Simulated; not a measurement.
**Al3GaN4: how settings move the results**

The task, for Al3GaN4: see how the ratio of density to wavefunction cutoff moves the results, then make a cell with atoms moved and axes strained at random.

Program: an electronic-structure code. Level of theory: DFT PBE, scalar-relativistic, plane waves, PAW. These are calculated values, not measurements.

1 further run of the same task is left out (set aside as unsound or not needed).

## 1. The structure to begin with

The structure is monoclinic, space group Pm (No. 6). The conventional cell has a = 5.038 Å, b = 3.125 Å, c = 5.411 Å, α = 90.00°, β = 90.04°, γ = 90.00°. Around Al (site symmetry m) lie 4 N at 1.87 to 1.90 Å. Al (site symmetry m) is surrounded by 4 N at 1.89 to 1.90 Å. Ga (site symmetry m) has 4 N at 1.93 to 1.96 Å as nearest neighbours. N (site symmetry m) is surrounded by 3 Al at 1.89 Å and 1 Ga at 1.96 Å. Around N (site symmetry m) lie 4 Al at 1.90 Å. N (site symmetry m) has 2 Al at 1.87 to 1.89 Å and 2 Ga at 1.93 Å as nearest neighbours. N (site symmetry m) has 3 Al at 1.89 to 1.90 Å and 1 Ga at 1.95 Å as nearest neighbours.

Coordinates:

```cif
data_structure
_symmetry_space_group_name_H-M 'Pm'
_symmetry_Int_Tables_number 6
_cell_length_a 5.0377
_cell_length_b 3.1254
_cell_length_c 5.4112
_cell_angle_alpha 90.000
_cell_angle_beta 90.036
_cell_angle_gamma 90.000
_cell_volume 85.20
loop_
_atom_site_label
_atom_site_type_symbol
_atom_site_symmetry_multiplicity
_atom_site_Wyckoff_symbol
_atom_site_fract_x
_atom_site_fract_y
_atom_site_fract_z
_atom_site_occupancy
Al1 Al 1 b 0.50010 0.50000 0.16728 1
Al2 Al 1 b 0.00076 0.50000 0.83496 1
Al3 Al 1 a 0.00089 0.00000 0.33158 1
Ga1 Ga 1 a 0.49971 0.00000 0.66616 1
N1 N 1 a 0.11014 0.00000 0.66630 1
N2 N 1 b 0.12259 0.50000 0.16717 1
N3 N 1 b 0.62590 0.50000 0.84128 1
N4 N 1 a 0.62351 0.00000 0.32526 1
```

The structure comes from the Materials Project (structure only); it is used as listed.

## 2. The base input

input.yaml reads:

```yaml
crystal:
  lattice:
    - [5.0376935905, 0.0, 0.0]
    - [0.0, 3.12543778, 0.0]
    - [-0.0033559659, 0.0, 5.4111720837]
  atoms:
    - { symbol: Al, position: [0.50009873, 0.5, 0.16728039] }
    - { symbol: Al, position: [0.00076357, 0.5, 0.83496431] }
    - { symbol: Al, position: [0.00088655, 0.0, 0.3315828] }
    - { symbol: Ga, position: [0.49971489, 0.0, 0.66616374] }
    - { symbol: "N", position: [0.11013543, 0.0, 0.66629554] }
    - { symbol: "N", position: [0.12258652, 0.5, 0.16717386] }
    - { symbol: "N", position: [0.62590355, 0.5, 0.84127752] }
    - { symbol: "N", position: [0.62350976, 0.0, 0.32526284] }
basis:
  ecutwfc: 420
kpoints:
  mp_grid: { grid: [6, 8, 4] }
hamiltonian:
  xc: pbe
scf:
  occupations: { method: gaussian, width: 0.02 }
output:
  forces: true
  stress: true
  eigenvalues: true
  populations: true
```

It was run beforehand and gave: -867.5758 eV/atom at zero smearing, pressure 5.01 GPa, largest force 0.029 eV/Å, gap on the mesh 3.58 eV, in 7 SCF cycles and 31 s.

## 3. Ratio of density to wavefunction cutoff set to 2

input.yaml, as its differences from that of step 2:

```diff
@@ -16,2 +16,3 @@
   ecutwfc: 420
+  ecutrho_ratio: 2
 kpoints:
@@ -26,2 +27 @@
   eigenvalues: true
-  populations: true
```

Launch:

```bash
$ dft run input.yaml --threads 2 --pin off --max-ram 5120MiB --backend cpu --events-out ev --progress --plain --runs-dir out
```

The log of the run:

```text
Warning: basis.ecutrho_ratio = 2 (ecutrho = 840 eV) is below the records' recommended 1680 eV
settings of this run that can trade accuracy for cost: basis.ecutrho_ratio < 4. Do not mix this run's numbers with those of runs without the same settings; the input reference describes each key
Warning: RAYON_NUM_THREADS=2 ignored (pool sized by the plan → 2); use --threads N
Engine: dft, x86_64-unknown-linux-gnu
Pseudopotentials: kind: paw
Pseudopotential: Al, paw, valence charge 3, recommended cutoff 420 eV (normal), Al.paw
Pseudopotential: Ga, paw, valence charge 13, recommended cutoff 420 eV (normal), Ga.paw
Pseudopotential: N, paw, valence charge 5, recommended cutoff 420 eV (normal), N.paw
Functional definition: PBE
  parameter kappa = 0.804
  parameter beta = 0.06672455060314922
  exchange = pbe_x(kappa = kappa, mu = beta*pi^2/3)
  correlation = pbe_c(beta = beta)
Crystal: 8 atoms, lattice volume = 85.199 Å³
Basis set: ecut = 420 eV, 1681 PW (Γ), exchange–correlation on 60×36×64 points (8 copies of the dense FFT grid, shifted against one another)
Bands: 29, of which v1, the nominal top of the filled ones, is band 21 counted from 1 (20 counted from 0)
Symmetry: 2 space group operations
Space group: Pm (ITA 6), of the structure as read, at distance tolerance 4.4e-5 Å
k-points: 70 of 192 (time reversal used)
Non-local potential: Al, projectors of the file, l = 0: 2, l = 1: 2, l = 2: 1
Non-local potential: Ga, projectors of the file, l = 0: 2, l = 1: 2, l = 2: 3, l = 3: 1
Non-local potential: N, projectors of the file, l = 0: 2, l = 1: 2, l = 2: 1
PAW form: soft (Blöchl's): semilocal exchange-correlation on the pseudo side does not see the compensation charge
PAW one-centre angular grid: Al, 110 points (default); XC on 64 Gauss nodes
PAW one-centre angular grid: Ga, 590 points (default); XC on 64 Gauss nodes
PAW one-centre angular grid: N, 110 points (default); XC on 64 Gauss nodes
Initial density: superposition of atomic densities (neutral atoms: chi_scale 0, normalization atom), corrected by the library's trained network
Initial wavefunctions: pseudopotential atomic-orbital guess
Functional: x = pbe(κ = 0.804, μ = 0.2195149727645171), c = pbe(β = 0.06672455060314922)
SCF iter   1: F=—  HF=-6940.628842 eV  |F-HF|=—  |Δ(HF+E_count)|=         —  Δρ=1.36e-3  dr2=3.18e-3  ethr=1.77e-3  ⟨swp⟩=6.8  Hψ=9969  notcnv=0  defer=3
preconditioner: auto → Resta (q_TF=auto, 2.425 Å⁻¹)  ε∞=4.1  [insulator: Δε(μ)=3.566 eV  Ē_g=14.765 eV  σ=0.020 eV  W_gap=1.00  n_scr=20 (ndim 8)  ℏωp=26.1 eV  f_vac=0.001  D(μ)=0.00/eV (n_scr^D=0)  ε∞_Penn≈4.1]
SCF iter   2: F=—  HF=-6940.628629 eV  |F-HF|=—  |Δ(HF+E_count)|=   2.13e-4  Δρ=7.64e-4  dr2=7.73e-4  ethr=7.58e-6  ⟨swp⟩=2.1  Hψ=4201  notcnv=0  defer=161
SCF iter   3: F=—  HF=-6940.628547 eV  |F-HF|=—  |Δ(HF+E_count)|=   8.16e-5  Δρ=2.95e-4  dr2=1.74e-4  ethr=1.84e-6  ⟨swp⟩=2.8  Hψ=3475  notcnv=0  defer=93
automatic band count: iteration 3 solves 28 bands in place of 29: the levels show a gap, and the empty bands left out lie too high to hold charge; the band table lists the bands solved (type scf.n_extra_bands for more)
SCF iter   4: F=—  HF=-6940.628507 eV  |F-HF|=—  |Δ(HF+E_count)|=   4.07e-5  Δρ=8.68e-5  dr2=8.76e-6  ethr=4.13e-7  ⟨swp⟩=2.0  Hψ=3014  notcnv=0  defer=93
SCF iter   5: F=—  HF=-6940.627955 eV  |F-HF|=—  |Δ(HF+E_count)|=   5.51e-4  Δρ=5.26e-5  dr2=1.77e-6  ethr=2.09e-8  ⟨swp⟩=2.0  Hψ=3275  notcnv=0  defer=93
SCF iter   6: F=—  HF=-6940.627955 eV  |F-HF|=—  |Δ(HF+E_count)|=   3.38e-8  Δρ=1.67e-5  dr2=1.54e-7  ethr=4.22e-9  ⟨swp⟩=2.0  Hψ=3247  notcnv=0  defer=93
SCF iter   7: F=-6940.627955 eV  HF=-6940.627955 eV  |F-HF|=1.91e-9  |Δ(HF+E_count)|=   5.55e-8  Δρ=5.06e-6  dr2=1.79e-8  ethr=2.38e-10  ⟨swp⟩=8.1  Hψ=8158  notcnv=0
SCF 1 converged in 7 iterations: F = -6940.627955 eV  dr2 = 1.79e-8
SCF converged after 7 iterations
Free energy (F): -6940.627955 eV
Harris-Foulkes:  -6940.627955 eV  (|F-HF|=1.91e-9)
Internal energy: -6940.627955 eV  (E = F + TS)
E sigma→0 (E₀):  -6940.627955 eV
Fermi energy:    9.609640 eV
--- Per-component energies (eV) ---
  E_band       = 28.889989
  E_kinetic    = 726.289419
  E_local      = -3161.626045  (includes V_loc(G=0)·N_el)
  E_nonlocal   = 640.953819
  E_hartree    = 1394.592466
  E_xc         = -434.596793
  E_vxc        = -458.423356  (∫ρ·V_xc dr)
  E_paw        = -3906.054236  (= ΣΔE_a)
  E_vpaw       = -507.458267  (= ΣTr[D̂ρ^β])
  E_aug_tail   = -0.031961  (compensation charges beyond the density's cutoff)
  E_ewald      = -2200.154624
  E_smearing   = -0.000000  (= −TS)
  E_closure    = -0.000000  (closes the sum)
  Σ components = -6940.627955   (vs F -6940.627955, Δ=0.00e0)
--- Forces (eV/Å), atoms counted from 1 ---
  atom   1  Al    -0.00218818     0.00000000     0.01084408
  atom   2  Al     0.02264077     0.00000000     0.01844968
  atom   3  Al     0.01800537     0.00000000    -0.01902083
  atom   4  Ga    -0.02154645     0.00000000    -0.00522052
  atom   5  N     -0.01017464     0.00000000    -0.00593827
  atom   6  N      0.00587997     0.00000000     0.00470862
  atom   7  N     -0.01198430    -0.00000000    -0.00392022
  atom   8  N     -0.00021014    -0.00000000     0.00015177
  max |Σ_I F_I| component: 4.22e-4 eV/Å
--- Stress (GPa, compression-positive) ---
        5.361125       0.000000      -0.015388
        0.000000       5.327923       0.000000
       -0.015413       0.000000       5.313803
  P = ⅓ Tr σ = 5.3343 GPa (53.343 kbar)
--- Band table (eV; the first three rows and the last of 70) ---
  k-point 0: bands = ["-7.5401", "-6.1942", "-6.1483", "-5.2221", "-5.0728", "-4.9859", "-4.9054", "-4.2597", "-3.9359", "1.5389", "2.1916", "3.4624", "4.3021", "5.6167", "5.9508", "6.9030", "6.9442", "7.0930", "7.7329", "7.8176", "7.8211", "11.3982", "13.4014", "13.8323", "13.9107", "15.5293", "17.8025", "18.1591"]
  k-point 1: bands = ["-7.3587", "-6.3826", "-6.0796", "-5.4069", "-5.0730", "-4.9878", "-4.9054", "-4.3242", "-3.8986", "1.7925", "2.7253", "3.5318", "4.0379", "5.7725", "6.0537", "6.5758", "6.6856", "6.8609", "7.1562", "7.7182", "7.7479", "12.2647", "13.7407", "14.1918", "14.5756", "15.5147", "17.3217", "17.6506"]
  k-point 2: bands = ["-6.9632", "-6.7840", "-6.0431", "-5.5510", "-5.0733", "-4.9921", "-4.9055", "-4.3112", "-3.9437", "2.3520", "2.6387", "4.0833", "4.4072", "5.1252", "5.5513", "6.1216", "6.2671", "7.2590", "7.2732", "7.4210", "7.6300", "13.3923", "13.6969", "14.8856", "15.3053", "15.7284", "16.0699", "17.0538"]
  k-point 69: bands = ["-6.3443", "-5.8807", "-5.6903", "-5.1217", "-4.9993", "-4.9383", "-4.4490", "-4.2884", "-3.7494", "1.4344", "2.1432", "2.1949", "2.3418", "6.2059", "6.2091", "6.2228", "6.2580", "6.3129", "6.3987", "6.4285", "6.6620", "12.6178", "13.0366", "13.0753", "13.1250", "15.6735", "16.8628", "16.9172"]
settings of this run that can trade accuracy for cost: basis.ecutrho_ratio < 4. Do not mix this run's numbers with those of runs without the same settings; the input reference describes each key
```

Wall time 16 s (2 threads of Intel Xeon at 2.50GHz (Skylake/Cascade Lake), shared host); peak memory 0.42 GiB.

This run gives -867.5785 eV/atom at zero smearing, pressure 5.33 GPa, largest force 0.029 eV/Å and a gap of 3.58 eV on the mesh. The log warns that the cutoff lies under the recommended one.

## 4. Ratio of density to wavefunction cutoff set to 3

input.yaml, as its differences from that of step 3:

```diff
@@ -16,3 +16,3 @@
   ecutwfc: 420
-  ecutrho_ratio: 2
+  ecutrho_ratio: 3
 kpoints:
```

Launch:

```bash
$ dft run input.yaml --threads 2 --pin off --max-ram 5120MiB --backend cpu --events-out ev --progress --plain --runs-dir out
```

The log of the run:

```text
Warning: basis.ecutrho_ratio = 3 (ecutrho = 1260 eV) is below the records' recommended 1680 eV
settings of this run that can trade accuracy for cost: basis.ecutrho_ratio < 4. Do not mix this run's numbers with those of runs without the same settings; the input reference describes each key
Warning: RAYON_NUM_THREADS=2 ignored (pool sized by the plan → 2); use --threads N
[... 10 set-up lines as earlier in the session ...]
Crystal: 8 atoms, lattice volume = 85.199 Å³
Basis set: ecut = 420 eV, 1681 PW (Γ), exchange–correlation on 64×40×72 points (8 copies of the dense FFT grid, shifted against one another)
Bands: 29, of which v1, the nominal top of the filled ones, is band 21 counted from 1 (20 counted from 0)
[... 2 set-up lines as earlier in the session ...]
k-points: 70 of 192 (time reversal used)
[... 10 set-up lines as earlier in the session ...]
SCF iter   1: F=—  HF=-6940.606079 eV  |F-HF|=—  |Δ(HF+E_count)|=         —  Δρ=1.38e-3  dr2=3.20e-3  ethr=1.77e-3  ⟨swp⟩=6.8  Hψ=9979  notcnv=0  defer=2
preconditioner: auto → Resta (q_TF=auto, 2.425 Å⁻¹)  ε∞=4.1  [insulator: Δε(μ)=3.565 eV  Ē_g=14.764 eV  σ=0.020 eV  W_gap=1.00  n_scr=20 (ndim 8)  ℏωp=26.1 eV  f_vac=0.000  D(μ)=0.00/eV (n_scr^D=0)  ε∞_Penn≈4.1]
SCF iter   2: F=—  HF=-6940.605924 eV  |F-HF|=—  |Δ(HF+E_count)|=   1.55e-4  Δρ=7.72e-4  dr2=7.78e-4  ethr=7.63e-6  ⟨swp⟩=2.1  Hψ=4169  notcnv=0  defer=160
SCF iter   3: F=—  HF=-6940.605859 eV  |F-HF|=—  |Δ(HF+E_count)|=   6.50e-5  Δρ=2.95e-4  dr2=1.73e-4  ethr=1.85e-6  ⟨swp⟩=2.8  Hψ=3506  notcnv=0  defer=93
automatic band count: iteration 3 solves 28 bands in place of 29: the levels show a gap, and the empty bands left out lie too high to hold charge; the band table lists the bands solved (type scf.n_extra_bands for more)
SCF iter   4: F=—  HF=-6940.605820 eV  |F-HF|=—  |Δ(HF+E_count)|=   3.97e-5  Δρ=8.74e-5  dr2=8.78e-6  ethr=4.13e-7  ⟨swp⟩=2.0  Hψ=3006  notcnv=0  defer=93
SCF iter   5: F=—  HF=-6940.606514 eV  |F-HF|=—  |Δ(HF+E_count)|=   6.94e-4  Δρ=4.91e-5  dr2=1.56e-6  ethr=2.09e-8  ⟨swp⟩=2.0  Hψ=3260  notcnv=0  defer=93
SCF iter   6: F=—  HF=-6940.606514 eV  |F-HF|=—  |Δ(HF+E_count)|=   1.32e-8  Δρ=1.51e-5  dr2=1.45e-7  ethr=3.72e-9  ⟨swp⟩=2.0  Hψ=3254  notcnv=0  defer=93
SCF iter   7: F=-6940.606514 eV  HF=-6940.606514 eV  |F-HF|=2.64e-9  |Δ(HF+E_count)|=   3.71e-8  Δρ=5.16e-6  dr2=1.73e-8  ethr=2.38e-10  ⟨swp⟩=8.1  Hψ=8085  notcnv=0
SCF 1 converged in 7 iterations: F = -6940.606514 eV  dr2 = 1.73e-8
SCF converged after 7 iterations
Free energy (F): -6940.606514 eV
Harris-Foulkes:  -6940.606514 eV  (|F-HF|=2.64e-9)
Internal energy: -6940.606514 eV  (E = F + TS)
E sigma→0 (E₀):  -6940.606514 eV
Fermi energy:    9.609145 eV
--- Per-component energies (eV) ---
  E_band       = 28.907247
  E_kinetic    = 726.291463
  E_local      = -3161.621784  (includes V_loc(G=0)·N_el)
  E_nonlocal   = 640.931487
  E_hartree    = 1394.584753
  E_xc         = -434.600032
  E_vxc        = -458.427618  (∫ρ·V_xc dr)
  E_paw        = -3906.041095  (= ΣΔE_a)
  E_vpaw       = -507.440870  (= ΣTr[D̂ρ^β])
  E_aug_tail   = 0.003318  (compensation charges beyond the density's cutoff)
  E_ewald      = -2200.154624
  E_smearing   = -0.000000  (= −TS)
  E_closure    = -0.000000  (closes the sum)
  Σ components = -6940.606514   (vs F -6940.606514, Δ=0.00e0)
--- Forces (eV/Å), atoms counted from 1 ---
  atom   1  Al    -0.00194639     0.00000000     0.01101109
  atom   2  Al     0.02327305     0.00000000     0.01790864
  atom   3  Al     0.01845786     0.00000000    -0.01847782
  atom   4  Ga    -0.02188353     0.00000000    -0.00507861
  atom   5  N     -0.00897657     0.00000000    -0.00544768
  atom   6  N      0.00566415     0.00000000     0.00448516
  atom   7  N     -0.01351381    -0.00000000    -0.00631315
  atom   8  N     -0.00128946    -0.00000000     0.00193713
  max |Σ_I F_I| component: 2.15e-4 eV/Å
--- Stress (GPa, compression-positive) ---
        5.017575       0.000000      -0.015066
        0.000000       5.016263       0.000000
       -0.015092       0.000000       5.001208
  P = ⅓ Tr σ = 5.0117 GPa (50.117 kbar)
--- Band table (eV; the first three rows and the last of 70) ---
  k-point 0: bands = ["-7.5405", "-6.1934", "-6.1476", "-5.2223", "-5.0702", "-4.9835", "-4.9028", "-4.2584", "-3.9349", "1.5385", "2.1913", "3.4621", "4.3020", "5.6166", "5.9507", "6.9029", "6.9441", "7.0928", "7.7329", "7.8176", "7.8211", "11.3972", "13.4006", "13.8317", "13.9099", "15.5286", "17.8019", "18.1586"]
  k-point 1: bands = ["-7.3591", "-6.3823", "-6.0788", "-5.4066", "-5.0704", "-4.9854", "-4.9029", "-4.3229", "-3.8977", "1.7922", "2.7249", "3.5316", "4.0376", "5.7723", "6.0535", "6.5757", "6.6855", "6.8607", "7.1561", "7.7182", "7.7479", "12.2639", "13.7400", "14.1911", "14.5749", "15.5140", "17.3212", "17.6500"]
  k-point 2: bands = ["-6.9634", "-6.7843", "-6.0422", "-5.5502", "-5.0707", "-4.9897", "-4.9030", "-4.3101", "-3.9427", "2.3517", "2.6385", "4.0829", "4.4070", "5.1249", "5.5512", "6.1215", "6.2670", "7.2590", "7.2729", "7.4210", "7.6300", "13.3916", "13.6962", "14.8848", "15.3046", "15.7277", "16.0694", "17.0531"]
  k-point 69: bands = ["-6.3433", "-5.8798", "-5.6896", "-5.1216", "-4.9974", "-4.9359", "-4.4477", "-4.2871", "-3.7481", "1.4337", "2.1430", "2.1946", "2.3416", "6.2058", "6.2090", "6.2227", "6.2578", "6.3128", "6.3987", "6.4284", "6.6620", "12.6169", "13.0360", "13.0746", "13.1244", "15.6727", "16.8623", "16.9167"]
settings of this run that can trade accuracy for cost: basis.ecutrho_ratio < 4. Do not mix this run's numbers with those of runs without the same settings; the input reference describes each key
```

Wall time 16 s (2 threads of Intel Xeon at 2.50GHz (Skylake/Cascade Lake), shared host); peak memory 0.42 GiB.

Read-out: -867.5758 eV/atom at zero smearing, pressure 5.01 GPa, largest force 0.029 eV/Å and a gap of 3.58 eV on the mesh. The log warns that the cutoff lies under the recommended one.

## 5. Ratio of density to wavefunction cutoff: 9

input.yaml, as its differences from that of step 4:

```diff
@@ -16,3 +16,3 @@
   ecutwfc: 420
-  ecutrho_ratio: 3
+  ecutrho_ratio: 9
 kpoints:
```

Launch:

```bash
$ dft run input.yaml --threads 2 --pin off --max-ram 5120MiB --backend cpu --events-out ev --progress --plain --runs-dir out
```

The log of the run:

```text
Warning: RAYON_NUM_THREADS=2 ignored (pool sized by the plan → 2); use --threads N
[... 10 set-up lines as earlier in the session ...]
Crystal: 8 atoms, lattice volume = 85.199 Å³
Basis set: ecut = 420 eV, 1681 PW (Γ), exchange–correlation on 108×64×120 points (8 copies of the dense FFT grid, shifted against one another)
Bands: 29, of which v1, the nominal top of the filled ones, is band 21 counted from 1 (20 counted from 0)
[... 2 set-up lines as earlier in the session ...]
k-points: 70 of 192 (time reversal used)
[... 10 set-up lines as earlier in the session ...]
SCF iter   1: F=—  HF=-6940.606630 eV  |F-HF|=—  |Δ(HF+E_count)|=         —  Δρ=1.41e-3  dr2=3.21e-3  ethr=1.77e-3  ⟨swp⟩=6.8  Hψ=9961  notcnv=0  defer=3
preconditioner: auto → Resta (q_TF=auto, 2.425 Å⁻¹)  ε∞=4.1  [insulator: Δε(μ)=3.565 eV  Ē_g=14.764 eV  σ=0.020 eV  W_gap=1.00  n_scr=20 (ndim 8)  ℏωp=26.1 eV  f_vac=0.000  D(μ)=0.00/eV (n_scr^D=0)  ε∞_Penn≈4.1]
SCF iter   2: F=—  HF=-6940.606484 eV  |F-HF|=—  |Δ(HF+E_count)|=   1.47e-4  Δρ=7.85e-4  dr2=7.79e-4  ethr=7.64e-6  ⟨swp⟩=2.1  Hψ=4185  notcnv=0  defer=159
SCF iter   3: F=—  HF=-6940.606422 eV  |F-HF|=—  |Δ(HF+E_count)|=   6.19e-5  Δρ=2.96e-4  dr2=1.74e-4  ethr=1.86e-6  ⟨swp⟩=2.8  Hψ=3501  notcnv=0  defer=92
automatic band count: iteration 3 solves 28 bands in place of 29: the levels show a gap, and the empty bands left out lie too high to hold charge; the band table lists the bands solved (type scf.n_extra_bands for more)
SCF iter   4: F=—  HF=-6940.606381 eV  |F-HF|=—  |Δ(HF+E_count)|=   4.07e-5  Δρ=8.83e-5  dr2=8.79e-6  ethr=4.13e-7  ⟨swp⟩=2.0  Hψ=3006  notcnv=0  defer=92
SCF iter   5: F=—  HF=-6940.606420 eV  |F-HF|=—  |Δ(HF+E_count)|=   3.84e-5  Δρ=4.86e-5  dr2=1.51e-6  ethr=2.09e-8  ⟨swp⟩=2.0  Hψ=3221  notcnv=0  defer=92
SCF iter   6: F=—  HF=-6940.606420 eV  |F-HF|=—  |Δ(HF+E_count)|=  8.55e-11  Δρ=1.48e-5  dr2=1.52e-7  ethr=3.59e-9  ⟨swp⟩=2.0  Hψ=3265  notcnv=0  defer=92
SCF iter   7: F=-6940.606420 eV  HF=-6940.606420 eV  |F-HF|=5.43e-9  |Δ(HF+E_count)|=   2.51e-8  Δρ=5.11e-6  dr2=1.65e-8  ethr=2.38e-10  ⟨swp⟩=8.1  Hψ=8049  notcnv=0
SCF 1 converged in 7 iterations: F = -6940.606420 eV  dr2 = 1.65e-8
SCF converged after 7 iterations
Free energy (F): -6940.606420 eV
Harris-Foulkes:  -6940.606420 eV  (|F-HF|=5.43e-9)
Internal energy: -6940.606420 eV  (E = F + TS)
E sigma→0 (E₀):  -6940.606420 eV
Fermi energy:    9.609142 eV
--- Per-component energies (eV) ---
  E_band       = 28.907881
  E_kinetic    = 726.290813
  E_local      = -3161.618632  (includes V_loc(G=0)·N_el)
  E_nonlocal   = 640.932527
  E_hartree    = 1394.584763
  E_xc         = -434.599854
  E_vxc        = -458.427289  (∫ρ·V_xc dr)
  E_paw        = -3906.041415  (= ΣΔE_a)
  E_vpaw       = -507.441079  (= ΣTr[D̂ρ^β])
  E_aug_tail   = 0.000001  (compensation charges beyond the density's cutoff)
  E_ewald      = -2200.154624
  E_smearing   = -0.000000  (= −TS)
  E_closure    = -0.000000  (closes the sum)
  Σ components = -6940.606420   (vs F -6940.606420, Δ=0.00e0)
--- Forces (eV/Å), atoms counted from 1 ---
  atom   1  Al    -0.00191491     0.00000000     0.01099406
  atom   2  Al     0.02331975     0.00000000     0.01789797
  atom   3  Al     0.01850951     0.00000000    -0.01846403
  atom   4  Ga    -0.02188433     0.00000000    -0.00507971
  atom   5  N     -0.00889489     0.00000000    -0.00541688
  atom   6  N      0.00566327     0.00000000     0.00446104
  atom   7  N     -0.01350742    -0.00000000    -0.00635769
  atom   8  N     -0.00126664    -0.00000000     0.00198764
  max |Σ_I F_I| component: 2.43e-5 eV/Å
--- Stress (GPa, compression-positive) ---
        5.016964       0.000000      -0.015073
        0.000000       5.015227       0.000000
       -0.015099       0.000000       5.000389
  P = ⅓ Tr σ = 5.0109 GPa (50.109 kbar)
--- Band table (eV; the first three rows and the last of 70) ---
  k-point 0: bands = ["-7.5405", "-6.1934", "-6.1476", "-5.2222", "-5.0701", "-4.9835", "-4.9028", "-4.2583", "-3.9349", "1.5385", "2.1913", "3.4621", "4.3020", "5.6166", "5.9507", "6.9029", "6.9441", "7.0928", "7.7329", "7.8176", "7.8211", "11.3972", "13.4006", "13.8317", "13.9099", "15.5286", "17.8019", "18.1586"]
  k-point 1: bands = ["-7.3591", "-6.3823", "-6.0787", "-5.4065", "-5.0704", "-4.9854", "-4.9028", "-4.3229", "-3.8977", "1.7922", "2.7249", "3.5316", "4.0376", "5.7723", "6.0535", "6.5757", "6.6855", "6.8607", "7.1561", "7.7182", "7.7479", "12.2639", "13.7400", "14.1911", "14.5749", "15.5140", "17.3212", "17.6500"]
  k-point 2: bands = ["-6.9634", "-6.7843", "-6.0421", "-5.5502", "-5.0707", "-4.9896", "-4.9029", "-4.3101", "-3.9427", "2.3517", "2.6385", "4.0829", "4.4070", "5.1249", "5.5512", "6.1215", "6.2670", "7.2590", "7.2730", "7.4210", "7.6300", "13.3916", "13.6962", "14.8848", "15.3046", "15.7277", "16.0694", "17.0531"]
  k-point 69: bands = ["-6.3433", "-5.8797", "-5.6895", "-5.1215", "-4.9974", "-4.9359", "-4.4477", "-4.2871", "-3.7481", "1.4337", "2.1430", "2.1946", "2.3416", "6.2058", "6.2090", "6.2227", "6.2578", "6.3128", "6.3987", "6.4284", "6.6620", "12.6169", "13.0360", "13.0746", "13.1244", "15.6727", "16.8624", "16.9167"]
```

Wall time 19 s (2 threads of Intel Xeon at 2.50GHz (Skylake/Cascade Lake), shared host); peak memory 0.5 GiB.

This run gives -867.5758 eV/atom at zero smearing, pressure 5.01 GPa, largest force 0.029 eV/Å and a gap of 3.58 eV on the mesh.

## 6. What the ratio of density to wavefunction cutoff changes

Energies are per atom, extrapolated to zero smearing, and count from the run at 9. Pressure is positive in compression.

```csv
ratio,ΔE (meV/atom),pressure (GPa),largest change of a force component (eV/Å),gap on the mesh (eV),SCF cycles,CPU time
2,-2.69,5.33,0.002,3.577,7,27 s
3,-0.01,5.01,0.000,3.576,7,29 s
9,0.00,5.01,0.000,3.576,7,33 s
```

CPU times come from a shared host, so they are rough.

(Continued in part 2 of 2.)
